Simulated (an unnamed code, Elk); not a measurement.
## Li₂Se: Kohn–Sham core eigenvalues

```
Li Se
1.0
     0.00000    3.00250    3.00250
     3.00250    0.00000    3.00250
     3.00250    3.00250    0.00000
Li Se
2 1
Direct
  0.25000 0.25000 0.25000
  0.75000 0.75000 0.75000
  0.00000 0.00000 0.00000
```

Atom numbers follow the list: Li1, Li2, Se3.

The cell is COD entry 1011373, as deposited and not checked against the literature; nothing was relaxed.

Theory: Elk 11.2.3 with local patches, DFT, PBE, all-electron APW+lo, Dirac cores, scalar-relativistic bands.

Settings: a Γ-centred 8×8×8 k mesh, Fermi–Dirac smearing of 0.0136 eV, R·Kmax = 8 on the mean sphere radius, lmax = 10, no spin polarisation; the unnamed code's LAPW agrees with Elk's plain run of this crystal within 0.15 eV in the gap (where the two part, Elk's levels and gaps are left out).

Levels are Kohn–Sham eigenvalues in eV below the valence-band top. Cores are solved by the Dirac equation on point nuclei, without Breit or QED terms; the bands are scalar-relativistic. These are initial-state values: measured binding energies are usually larger (except deep s levels of the heaviest atoms), while splittings and shifts carry over better.

Question: List the core levels of Se3.

Answer: 1s 12493.5, 2s 1598.98, 2p1/2 1433.64, 2p3/2 1391.88, 3s 205.93, 3p1/2 149.39, 3p3/2 143.52.

Question: What are the spin–orbit splittings of the core shells of Se3?

Answer: 2p 41.8 eV, 3p 5.9 eV.

Wall-clock with 3 atoms in the input: unnamed code, 9.6 s, on one thread (processor not recorded). Time covers all that its run computed. The unnamed code was a development build.
